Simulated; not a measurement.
CH in its lowest state found on the top face of a (100) slab of IrO2 (P4_2/mnm (No. 136)), 12 planes, outer planes O (top) and O (bottom); 1 a cell of 14.10 Å², its atoms last:

```
CELL_PARAMETERS angstrom
3.15357 0.00000 0.00000
0.00000 4.47149 0.00000
0.00000 0.00000 28.51729
ATOMIC_POSITIONS crystal
O 0.50000 0.19122 0.29806
Ir 0.00000 0.00000 0.32805
O 0.50000 0.80878 0.35803
O 0.00000 0.30878 0.37646
Ir 0.50000 0.50000 0.40645
O 0.00000 0.69122 0.43643
O 0.50000 0.18720 0.45396
Ir 0.00000 0.00035 0.48471
O 0.50000 0.82111 0.51629
O 0.00000 0.33637 0.52954
Ir 0.50000 0.47271 0.56780
O 0.00000 0.66805 0.60526
C 0.00000 0.37162 0.61312
H 0.00000 0.28667 0.64940
```

Theory: DFT PBEsol, scalar-relativistic, plane waves, PAW. Plane waves to 420 eV, a k mesh through Γ of 9×7×1 on the computed 14-atom cell and Gaussian smearing (0.10 eV); no spin polarisation. The cell repeats along c with a dipole correction in the vacuum.

The clean top face has a work function of 6.09 eV. Adsorption changes the slab's dipole along +c by Δp = +0.2296 e·Å a cell (+1.10 D an adsorbate).

(1) What change of work function does the Helmholtz equation give?

(2) How does that compare with the calculation?

(3) What does the sign say about the electrons?

Spin-orbit coupling is left out, which matters for the bands of heavy elements. Spin polarisation was left out, and a magnetic state may lie lower.

Answers

(1) A sheet of dipoles makes a step in an electron's potential energy of −e·Δp/(ε0·A), and e/ε0 = 180.95 eV·Å for Δp in e·Å: −180.95 × (0.2296)/14.10 = -2.95 eV. This is the change of φ(top) − φ(bottom). If the bottom face is unmoved, φ(top) becomes 3.14 eV.

(2) φ(top) changes by -2.93 eV and φ(bottom) by +0.01 eV, so their difference changes by -2.94 eV. The bottom face hardly moves.

(3) The change of dipole points out of the surface, so the work function falls. The molecule's own dipole can set this sign. Δp also holds the adsorbate's own dipole and the moves of the surface atoms, so it isn't a charge transfer alone.

Wall time of the runs, where recorded: PBEsol cell relaxation (6 atoms), 52 s on 2 threads; PBEsol relaxation (4 runs, 2 to 14 atoms), 2.2 to 11 min each on 1 to 2 threads. They ran on various Arm Neoverse and Intel Xeon processors (where recorded). Launch command of the longest: `dft run input.yaml --threads 2 --pin off --max-ram 5120MiB --backend cpu --events-out ev --progress --plain --runs-dir out`. This isn't a like-for-like benchmark. Some hosts were shared with other jobs. The program was a development build.
